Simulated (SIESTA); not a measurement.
The system is LuBi.

```
Bi Lu
1.0
     0.00000    3.10197    3.10197
     3.10197    0.00000    3.10197
     3.10197    3.10197    0.00000
Bi Lu
1 1
Direct
  0.00000 0.00000 0.00000
  0.50000 0.50000 0.50000
```

The cell comes from a database or a generator and needn't be the stable form of this composition.

| Item | Value |
| --- | --- |
| Program | SIESTA 5.4.2 |
| Task | single point |
| Functional | PBE |
| Potentials or basis | PseudoDojo 0.4 standard (PBE files) |
| Basis | DZP (energy shift 0.002 Ry; radii capped at 9.5 bohr) |
| Grid cutoff | 500 Ry |
| Energy shift | 0.002 Ry |
| k mesh | 8 × 8 × 8 |
| Occupations | fermi-dirac, width 0.05 eV |
| Spin | no spin polarisation |

On this cell: pressure 1.4 GPa; largest force zero by symmetry; band gap on the k mesh none (metal or under the smearing width).

The same run follows on a disturbed copy (atoms moved at random, drawn with an rms of 0.05 Å):

```
Bi Lu
1.0
     0.00000    3.10197    3.10197
     3.10197    0.00000    3.10197
     3.10197    3.10197    0.00000
Bi Lu
1 1
Direct
  0.01135 0.99425 0.99704
  0.50990 0.50684 0.49085
```

Q: What does the disturbed cell give?

A: The energy (extrapolated to zero smearing) moves by +2.7 meV/atom; pressure 1.5 GPa; largest force 0.229 eV/Å; band gap on the k mesh none (metal or under the smearing width).

Forces in eV/Å, atoms in the order of the input:
```
Bi   0.099 -0.118  0.168
Lu  -0.098  0.117 -0.171
```

Caveats: semicore shells carry a single zeta, which can move pressures by several GPa and volumes by a few percent; spin-orbit coupling is left out, which moves the levels of the heavy elements; the basis of atomic orbitals isn't converged, which shifts pressures, moduli and gaps.

Of two timed runs behind this (PBE single point; inputs of 2 atoms), the shorter took 70 s of wall time and the longer 74 s, on one thread of Arm Neoverse V1. Launch command of the longer: `siesta < LuBi.fdf > LuBi.out 2>&1`. The hosts were shared with other jobs, which can slow a run.
